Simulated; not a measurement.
**Nb4C3: further runs on a relaxed guess**

The task, for Nb4C3: see how the gap depends on the functional.

Method: DFT PBE, scalar-relativistic, plane waves, PAW, unless a step names another level.

2 further runs of the same task are left out: 1 that didn't finish, 1 set aside as unsound or not needed.

**1. Starting point**

Symmetry: R-3m, No. 166, trigonal system. Conventional cell: a = 3.149 Å, b = 3.149 Å, c = 30.688 Å, α = 90.00°, β = 90.00°, γ = 120.00°. Around Nb (site symmetry 3m) lie 6 C at 2.23 to 2.26 Å. Nb (site symmetry 3m) has 3 C at 2.17 Å as nearest neighbours. Around C (site symmetry 3m) lie 6 Nb at 2.17 to 2.23 Å. C (site symmetry -3m) is surrounded by 6 Nb at 2.26 Å.

Structure file:

```
Nb C
1.0
     1.57442    0.90899   10.22936
    -1.57442    0.90899   10.22936
     0.00000   -1.81798   10.22936
Nb C
4 3
Cartesian
  0.0000 0.0000 11.5686
  0.0000 0.0000 19.1195
  0.0000 0.0000 3.8135
  0.0000 0.0000 26.8745
  0.0000 0.0000 7.5928
  0.0000 0.0000 0.0000
  0.0000 0.0000 23.0953
```

It is the end of an earlier relaxation with the same method, from a generated guess; it needn't be the stable form of this composition. At a tolerance of 0.05 Å it has space group R-3m (No. 166); it has 12.55 Å³/atom, an uncorrected energy of -0.55 eV/atom over the elements and, on its mesh, gap none (metal).

**2. The same geometry with r2SCAN**

The input, input.yaml:

```yaml
crystal:
  lattice:
    - [1.5744187654, 0.9089910964, 10.2293629692]
    - [-1.5744187654, 0.9089910964, 10.2293629692]
    - [0.0, -1.8179821977, 10.2293629687]
  atoms:
    - { symbol: Nb, position: [0.3769728563, 0.3769728563, 0.3769728563] }
    - { symbol: Nb, position: [0.6230271437, 0.6230271437, 0.6230271437] }
    - { symbol: Nb, position: [0.1242679618, 0.1242679618, 0.1242679618] }
    - { symbol: Nb, position: [0.8757320382, 0.8757320382, 0.8757320382] }
    - { symbol: C, position: [0.2474184193, 0.2474184193, 0.2474184193] }
    - { symbol: C, position: [0.0, 0.0, 0.0] }
    - { symbol: C, position: [0.7525815807, 0.7525815807, 0.7525815807] }
basis:
  ecutwfc: 500
kpoints:
  mp_grid: { grid: [12, 12, 12] }
  band_path:
    path:
      - [[0.0, 0.0, 0.0], [0.5, 0.5, 0.5], [0.82806915, 0.17193085, 0.5]]
      - [[0.5, -0.17193085, 0.17193085], [0.5, 0.0, 0.0], [0.0, 0.0, 0.0], [0.33596542, -0.33596542, 0.0]]
      - [[0.66403458, 0.0, 0.33596542], [0.5, 0.0, 0.5], [0.0, 0.0, 0.0]]
    npoints: 14
hamiltonian:
  xc: r2scan
scf:
  occupations: { method: gaussian, width: 0.1 }
  n_extra_bands: 17
output:
  forces: true
  stress: true
  eigenvalues: true
  populations: true
  dos: { projected: true, de: 0.02, nscf_kmesh: { grid: [15, 15, 15] } }
  bader: true
  write_density: true
  write_potential: true
  elf: true
  volumetric_format: npy
```

Command:

```console
dft run input.yaml --threads 1 --pin off --max-ram 2560MiB --backend cpu --events-out ev --progress --plain --runs-dir out
```

Output:

```text
Warning: RAYON_NUM_THREADS=1 ignored (pool sized by the plan → 1); use --threads N
basis.fft_grid_basis auto: the FFT boxes are laid along the combinations [[1, -1, 0], [0, 1, 0], [0, -1, 1]] of the cell's own vectors, 3.149, 10.390 and 3.149 Å long. The dense box has 24×80×24 points. Along the cell's own vectors, as sized, it would have 80×80×80, 11.11 times as many. Of the 12 symmetry operations that the crystal satisfies within crystal.symmetry.tolerance (time reversal apart; of a slab, those that keep its plane) the dense box along the cell's own vectors carries 12, and the one as laid loses 8 of those. basis.fft_grid_basis: typed keeps the cell's own vectors: state it where this run's energies or levels are differenced outside the engine with another run's, or held beside a run that keeps those vectors. Those combinations have planes normal to reciprocal vector 3, as the cell's own vectors have. Each planar average written beside output.write_density, output.write_potential has a row for each plane of the box: 24. The volumetric files lie along those combinations, not along the cell's own vectors: a cube or XSF file states them, and fields.json those of NumPy files.
scf.n_extra_bands = 17 over 32 filled bands (N_el = 64.0): the run solves 49 bands
Engine: dft, x86_64-unknown-linux-gnu
Pseudopotentials: kind: paw
Pseudopotential: Nb, paw, valence charge 13, recommended cutoff 500 eV (meta_gga), Nb.paw
Pseudopotential: C, paw, valence charge 4, recommended cutoff 500 eV (meta_gga), C.paw
Functional definition: r2SCAN
  parameter k0 = 0.174
  parameter k1 = 0.065
  parameter a1 = 4.9479
  exchange = r2scan_x(k0 = k0, k1 = k1, a1 = a1)
  correlation = r2scan_c
Crystal: 7 atoms, lattice volume = 87.837 Å³
Basis set: ecut = 500 eV, 2227 PW (Γ), FFT grids on a1−a2, a2, −a2+a3, exchange–correlation on 96×320×96 points (64 copies of the dense FFT grid, shifted against one another)
Bands: 49, of which v1, the nominal top of the filled ones, is band 32 counted from 1 (31 counted from 0)
Symmetry: 12 space group operations
Space group: R-3m (ITA 166), of the structure as read, at distance tolerance 4.4e-5 Å
k-points: 189 of 1728
Non-local potential: Nb, projectors of the file, l = 0: 3, l = 1: 2, l = 2: 2, l = 3: 1
Non-local potential: C, projectors of the file, l = 0: 2, l = 1: 2, l = 2: 1
PAW form: soft (Blöchl's): semilocal exchange-correlation on the pseudo side does not see the compensation charge
PAW frozen core: Nb, regenerated for the run's functional (the file was generated under x = pbe(κ = 0.804, μ = 0.2195149727645171), c = pbe(β = 0.06672455060314922))
PAW frozen core: C, regenerated for the run's functional (the file was generated under x = pbe(κ = 0.804, μ = 0.2195149727645171), c = pbe(β = 0.06672455060314922))
PAW one-centre angular grid: Nb, 590 points (default); XC on 160 Gauss nodes
PAW one-centre angular grid: C, 302 points (default); XC on 239 of its mesh's 2573 points in the sphere
Initial density: superposition of atomic densities (neutral atoms: chi_scale 0, normalization atom), corrected by the library's trained network
Initial wavefunctions: pseudopotential atomic-orbital guess
Functional: x = r2scan, c = r2scan; τ floored in thin density (d = 2e-4 eV/Å³)
SCF iter   1: F=—  HF=-19013.874764 eV  |F-HF|=—  |Δ(HF+E_count)|=         —  Δρ=1.34e-2  dr2=4.50e-1  dr2_τ=4.66e-1  ethr=1.77e-3  ⟨swp⟩=5.6  Hψ=36681  notcnv=0  defer=170
preconditioner: auto → Kerker (q_TF=auto, 2.588 Å⁻¹)  [metal: Δε(μ)=0.003 eV  Ē_g=9.345 eV  σ=0.100 eV  W_gap=0.02  n_scr=32 (ndim 8)  ℏωp=22.4 eV  f_vac=0.000  D(μ)=3.22/eV (n_scr^D=32)]
SCF iter   2: F=—  HF=-19013.898728 eV  |F-HF|=—  |Δ(HF+E_count)|=   2.40e-2  Δρ=6.21e-3  dr2=5.36e-2  dr2_τ=6.07e-3  ethr=7.04e-4  ⟨swp⟩=2.0  Hψ=12042  notcnv=0  defer=1832
SCF iter   3: F=—  HF=-19013.900362 eV  |F-HF|=—  |Δ(HF+E_count)|=   1.63e-3  Δρ=2.30e-3  dr2=9.82e-3  dr2_τ=4.17e-4  ethr=8.38e-5  ⟨swp⟩=1.8  Hψ=9291  notcnv=0  defer=1832
SCF iter   4: F=—  HF=-19013.900824 eV  |F-HF|=—  |Δ(HF+E_count)|=   4.62e-4  Δρ=5.00e-4  dr2=8.53e-4  dr2_τ=4.95e-5  ethr=1.53e-5  ⟨swp⟩=1.3  Hψ=7638  notcnv=0  defer=1832
SCF iter   5: F=—  HF=-19013.900893 eV  |F-HF|=—  |Δ(HF+E_count)|=   6.85e-5  Δρ=2.47e-4  dr2=2.19e-4  dr2_τ=1.01e-5  ethr=1.33e-6  ⟨swp⟩=2.1  Hψ=9618  notcnv=0  defer=1832
SCF iter   6: F=—  HF=-19013.900906 eV  |F-HF|=—  |Δ(HF+E_count)|=   1.31e-5  Δρ=7.44e-5  dr2=3.38e-6  dr2_τ=1.92e-7  ethr=3.42e-7  ⟨swp⟩=2.1  Hψ=9623  notcnv=0  defer=1832
SCF iter   7: F=—  HF=-19013.900908 eV  |F-HF|=—  |Δ(HF+E_count)|=   2.21e-6  Δρ=1.61e-5  dr2=3.57e-7  dr2_τ=2.20e-8  ethr=5.29e-9  ⟨swp⟩=2.1  Hψ=12557  notcnv=0  defer=1849
SCF iter   8: F=-19013.900908 eV  HF=-19013.900908 eV  |F-HF|=6.85e-8  |Δ(HF+E_count)|=   1.19e-7  Δρ=4.99e-6  dr2=9.89e-8  dr2_τ=6.22e-9  ethr=1.56e-10  ⟨swp⟩=14.9  Hψ=62259  notcnv=0
SCF 1 converged in 8 iterations: F = -19013.900908 eV  dr2 = 9.89e-8
NSCF: frozen V_eff on 101 k-points
NSCF: frozen V_eff on 344 k-points
SCF converged after 8 iterations
Free energy (F): -19013.900908 eV
Harris-Foulkes:  -19013.900908 eV  (|F-HF|=6.85e-8)
Internal energy: -19013.883888 eV  (E = F + TS)
E sigma→0 (E₀):  -19013.892398 eV
Entropy (-TS):   -0.017021 eV (-2.432 meV/atom)
Fermi energy:    17.737575 eV
--- Per-component energies (eV) ---
  E_band       = -263.957717
  E_kinetic    = 1842.537998
  E_local      = -3058.667535  (includes V_loc(G=0)·N_el)
  E_nonlocal   = 548.107862
  E_hartree    = 964.229440
  E_xc         = -824.711200
  E_vxc        = -1146.800694  (∫ρ·V_xc dr)
  E_paw        = -12659.087476  (= ΣΔE_a)
  E_vpaw       = -446.534225  (= ΣTr[D̂ρ^β])
  E_aug_tail   = 0.000027  (compensation charges beyond the density's cutoff)
  E_vtau       = 68.943710  (kinetic-family band-sum trace: ∫τ·v_τ [+ j·A + Jᵃ·Aᵃ] dr)
  E_ewald      = -5825.448959
  E_core_change = -0.844044  (= ΣΔE_core)
  E_smearing   = -0.017021  (= −TS)
  E_closure    = -0.000000  (closes the sum)
  Σ components = -19013.900908   (vs F -19013.900908, Δ=0.00e0)
--- Forces (eV/Å), atoms counted from 1 ---
  atom   1  Nb     0.00000000    -0.00000000     0.05246216
  atom   2  Nb     0.00000000     0.00000000    -0.05246216
  atom   3  Nb     0.00000000     0.00000000    -0.00101809
  atom   4  Nb     0.00000000    -0.00000000     0.00101809
  atom   5  C      0.00000000    -0.00000000     0.05809359
  atom   6  C      0.00000000     0.00000000    -0.00000000
  atom   7  C      0.00000000     0.00000000    -0.05809359
  max |Σ_I F_I| component: 6.94e-18 eV/Å
--- Stress (GPa, compression-positive) ---
       -0.799697       0.000000       0.000000
        0.000000      -0.799697      -0.000000
        0.000000      -0.000000      -0.627372
  P = ⅓ Tr σ = -0.7423 GPa (-7.423 kbar)
--- Band table (eV; the first three rows and the last of 189) ---
  k-point 0: bands = ["-39.7510", "-39.7082", "-38.9753", "-38.9264", "-15.4610", "-15.1047", "-14.8020", "-14.8020", "-14.7727", "-14.7727", "-14.4634", "-14.1090", "-14.0439", "-14.0439", "-13.9998", "-13.9998", "4.1004", "5.2476", "6.4675", "10.6024", "11.9561", "12.9177", "12.9177", "13.7403", "13.7403", "14.6404", "15.5509", "15.5509", "15.7372", "16.9397", "16.9397", "17.0984", "18.2283", "18.2283", "18.7648", "18.7648", "18.8194", "19.1609", "19.1609", "20.5145", "20.5145", "20.6031", "21.2834", "21.2834", "21.3307", "24.5304", "24.5304", "24.6827", "24.9040"]
  k-point 1: bands = ["-39.7449", "-39.7034", "-38.9694", "-38.9220", "-15.4434", "-15.1052", "-14.8477", "-14.8249", "-14.8158", "-14.7806", "-14.4484", "-14.1289", "-14.0681", "-14.0551", "-14.0445", "-14.0084", "4.2438", "5.3172", "6.4355", "10.7714", "11.8926", "13.0024", "13.0679", "13.4392", "13.7595", "14.6854", "14.9515", "15.4398", "15.7583", "16.7287", "17.1276", "17.2791", "17.9964", "18.0402", "18.2102", "18.7105", "19.3464", "19.3485", "19.7681", "20.3993", "20.6593", "20.7006", "21.4323", "21.4843", "21.6896", "24.2306", "24.3962", "25.0827", "25.2218"]
  k-point 2: bands = ["-39.7282", "-39.6904", "-38.9532", "-38.9100", "-15.3952", "-15.1230", "-14.9731", "-14.9370", "-14.8515", "-14.8039", "-14.4198", "-14.2292", "-14.1604", "-14.0882", "-14.0854", "-14.0319", "4.6402", "5.4864", "6.3296", "11.1939", "11.9456", "12.9061", "13.1943", "13.2478", "13.7896", "14.0184", "14.5457", "15.2046", "15.6127", "16.1855", "17.2960", "17.5039", "17.6558", "17.9736", "18.3886", "18.6874", "19.7912", "19.8937", "20.0482", "20.5055", "20.8101", "20.9420", "21.9243", "22.1669", "22.4697", "23.8944", "24.3281", "25.2736", "26.0173"]
  k-point 188: bands = ["-39.7509", "-39.7084", "-38.9752", "-38.9266", "-15.4413", "-15.1466", "-14.8019", "-14.8019", "-14.7728", "-14.7728", "-14.4111", "-14.1391", "-14.0438", "-14.0438", "-13.9999", "-13.9999", "4.1608", "5.0941", "6.5925", "10.4838", "12.0927", "12.9534", "12.9534", "13.6493", "13.6493", "14.4277", "15.7095", "15.7095", "16.3646", "16.5323", "17.0369", "17.0369", "17.7840", "17.7840", "18.4911", "18.4911", "19.0624", "19.9018", "19.9018", "20.2801", "20.2801", "20.3953", "21.3443", "21.5277", "21.5277", "23.9027", "23.9530", "23.9530", "26.3986"]
--- Löwdin populations: 7 sites ---
  site symbol       q [e]
     0     Nb     12.2846
     1     Nb     12.2846
     2     Nb     12.6220
     3     Nb     12.6220
     4      C      4.6234
     5      C      4.7026
     6      C      4.6234
  spilling = 0.003712 (of n_electrons = 64.000000)
--- Bader charges: 7 sites ---
  site symbol  charge [e]  shift [e]
     0     Nb      1.8294     0.0016
     1     Nb      1.8294     0.0016
     2     Nb      0.9661     0.0006
     3     Nb      0.9661     0.0006
     4      C     -1.8877     0.0014
     5      C     -1.8156     0.0015
     6      C     -1.8877     0.0014
  estimated error of the sums over rays = 6.2e-4 e
```

Run time: 4.4 min. Hardware: 1 thread of AMD EPYC 7R43 (Zen 3), shared host; peak memory 1.5 GiB.

Site by site:

```tsv
atom	Löwdin electrons	Bader charge (e)	Bader volume (Å³)
Nb1	12.28	+1.83	10.8
Nb2	12.28	+1.83	10.9
Nb3	12.62	+0.97	15.8
Nb4	12.62	+0.97	15.8
C5	4.62	-1.89	11.3
C6	4.70	-1.82	11.8
C7	4.62	-1.89	11.3
```

The Löwdin counts miss 0.24 of the 64 electrons, which the atomic orbitals do not span, so they are no charges.

From bands.tsv, the levels nearest the Fermi level at the path's corners, in eV from the Fermi level:

| point | band 29 | band 30 | band 31 | band 32 | band 33 | band 34 | band 35 | band 36 |
| --- | --- | --- | --- | --- | --- | --- | --- | --- |
| Γ | -2.00 | -0.80 | -0.80 | -0.64 | 0.49 | 0.49 | 1.03 | 1.03 |
| T | -1.37 | -1.21 | -0.70 | -0.70 | 0.05 | 0.05 | 0.75 | 0.75 |
| H2 | -1.83 | -0.99 | -0.99 | 0.20 | 1.19 | 1.76 | 2.13 | 2.25 |
| H0 | -1.83 | -0.99 | -0.99 | 0.20 | 1.19 | 1.76 | 2.13 | 2.25 |
| L | -2.17 | -1.68 | -0.57 | 0.08 | 1.81 | 1.86 | 2.24 | 2.69 |
| Γ | -2.00 | -0.80 | -0.80 | -0.64 | 0.49 | 0.49 | 1.03 | 1.03 |
| S0 | -1.83 | -1.00 | -0.98 | 0.21 | 1.18 | 1.78 | 2.08 | 2.37 |
| S2 | -1.83 | -1.00 | -0.98 | 0.21 | 1.18 | 1.78 | 2.08 | 2.37 |
| F | -2.33 | -1.53 | -0.66 | 0.25 | 1.27 | 2.45 | 2.70 | 2.78 |
| Γ | -2.00 | -0.80 | -0.80 | -0.64 | 0.49 | 0.49 | 1.03 | 1.03 |

States per cell in windows of 1 eV, from dos.tsv and pdos.tsv (zero at the Fermi level):

```
from  to  total  Nb 4d  C 2p
  -7  -6   1.78   0.73  0.78
  -6  -5   3.26   1.28  1.51
  -5  -4   8.65   3.95  4.26
  -4  -3   3.61   2.01  1.44
  -3  -2   1.80   1.02  0.60
  -2  -1   3.23   2.45  0.34
  -1   0   3.56   2.87  0.49
   0   1   2.14   1.86  0.20
   1   2   4.42   3.63  0.59
   2   3   5.71   4.71  0.73
   3   4   6.77   5.26  1.13
   4   5   3.21   2.21  0.67
   5   6   2.75   1.54  0.63
```

A further 38 or so states lie below the table's range.

Axes a, b and c in the maps are those of this run's conventional cell (a, b, c = 3.149, 3.149, 30.688 Å).

Density in a lattice plane of the grid's cell (edges 3.15 and 30.69 Å, at 0.000 of the third edge), which holds Nb and C.

Values in e/Å³, 12 rows by 6 columns:
```
0.25 0.27 0.43 0.57 0.43 0.27
0.25 0.21 0.18 0.17 0.18 0.21
1.62 1.34 0.44 0.24 0.44 1.34
0.18 0.23 0.40 0.55 0.40 0.23
0.27 0.28 0.43 0.58 0.43 0.28
0.13 0.14 0.17 0.20 0.17 0.14
0.27 0.28 0.43 0.58 0.43 0.28
0.18 0.23 0.40 0.55 0.40 0.23
1.62 1.34 0.44 0.24 0.44 1.34
0.25 0.21 0.18 0.17 0.18 0.21
0.25 0.27 0.43 0.57 0.43 0.27
1.60 1.31 0.41 0.21 0.41 1.31
```
Columns run along the first of these edges and rows up along the second, over one cell in 6 and 12 even steps from the bottom left corner. Atoms in the plane (fractional): Nb at (0.00, 0.38), Nb at (0.00, 0.62), Nb at (0.00, 0.12), Nb at (0.00, 0.88), C at (0.00, 0.25), C at (0.00, 0.00), C at (0.00, 0.75).

ELF in the same plane.

Ten even steps from '0' (0.00) to '9' (0.69):
```
322422
954945
852625
632523
098389
322422
744944
963836
532423
765456
532423
963836
744944
322422
098389
632523
852625
954945
322422
098389
```
Columns run along the first of these edges and rows up along the second, over one cell in 6 and 20 even steps from the bottom left corner. Atoms in the plane (fractional): Nb at (0.00, 0.38), Nb at (0.00, 0.62), Nb at (0.00, 0.12), Nb at (0.00, 0.88), C at (0.00, 0.25), C at (0.00, 0.00), C at (0.00, 0.75).

Both are smooth fields of the valence electrons: close to the nuclei they are not physical.

Maxima of ELF outside the ion cores: 0.79 in the shell around C, 0.7 Å from C; 0.79 beside C, off the lines to its neighbours, 0.8 Å from C; 0.61 beside Nb, off the lines to its neighbours, 1.7 Å from Nb.

(Part 1 of 2 ends here.)
